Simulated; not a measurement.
Single points with r2SCAN, PAW, spin-restricted, at the geometries given.

Problem. Which of them gave these results: no gap, pressure 3.2 GPa, largest force 0.72 eV/Å, largest positive Bader charge +1.87 e?
A.
Mg3Sb2 (500 eV, 9×9×5 mesh on the cell that ran, as a rule the primitive one, fermi-dirac 0.1 eV)
```
Mg Sb
1.0
     2.30683    3.99555    0.00000
    -2.30683    3.99555    0.00000
     0.00000    0.00000    7.29329
Mg Sb
3 2
Direct
  0.00000 0.00000 0.00000
  0.33330 0.33340 0.63000
  0.66670 0.66660 0.37000
  0.33330 0.33340 0.23500
  0.66670 0.66660 0.76500
```
B.
ThGe2Pd2 (500 eV, 9×9×9 mesh on the cell that ran, as a rule the primitive one, gaussian 0.0628 eV)
```cif
data_structure
_symmetry_space_group_name_H-M 'I4/mmm'
_symmetry_Int_Tables_number 139
_cell_length_a 4.2919
_cell_length_b 4.2919
_cell_length_c 10.0966
_cell_angle_alpha 90.000
_cell_angle_beta 90.000
_cell_angle_gamma 90.000
_cell_volume 185.98
loop_
_atom_site_label
_atom_site_type_symbol
_atom_site_symmetry_multiplicity
_atom_site_Wyckoff_symbol
_atom_site_fract_x
_atom_site_fract_y
_atom_site_fract_z
_atom_site_occupancy
Th1 Th 2 a 0.00000 0.00000 0.00000 1
Pd1 Pd 4 d 0.50000 0.00000 0.75000 1
Ge1 Ge 4 e 0.50000 0.50000 0.87500 1
```
C.
Rb2Pt3S4 (500 eV, 5×5×5 mesh on the cell that ran, as a rule the primitive one, fermi-dirac 0.1 eV)
```
Pt S Rb
1.0
    -5.31267    0.00000    3.12596
     5.31267    0.00000    3.12596
     0.00000    6.65306    3.12596
Pt S Rb
3 4 2
Cartesian
  0.0000 0.0000 0.0000
  2.6563 0.0000 1.5630
  -2.6563 0.0000 1.5630
  -3.5595 1.5435 3.1260
  3.5595 5.1096 6.2519
  -3.5595 5.1096 6.2519
  3.5595 1.5435 3.1260
  0.0000 4.5507 6.2519
  0.0000 2.1024 3.1260
```

Solution. B. The others gave Mg3Sb2: gap 0.65 eV, -0.9 GPa; Rb2Pt3S4: gap 1.42 eV, 0.8 GPa.

Origins: Mg3Sb2, a database entry at a rescaled volume; ThGe2Pd2, a database entry at a rescaled volume; Rb2Pt3S4, a known structure type with other elements, at an estimated volume. Caveats for one or more cells: no spin-orbit coupling, which can shift this gap by tenths of an eV.

Timing: 3 timed runs behind this (inputs of 5 to 9 atoms) needed 59 s to 2.2 min of wall time each, on one thread (processor not recorded). The program was a development build.
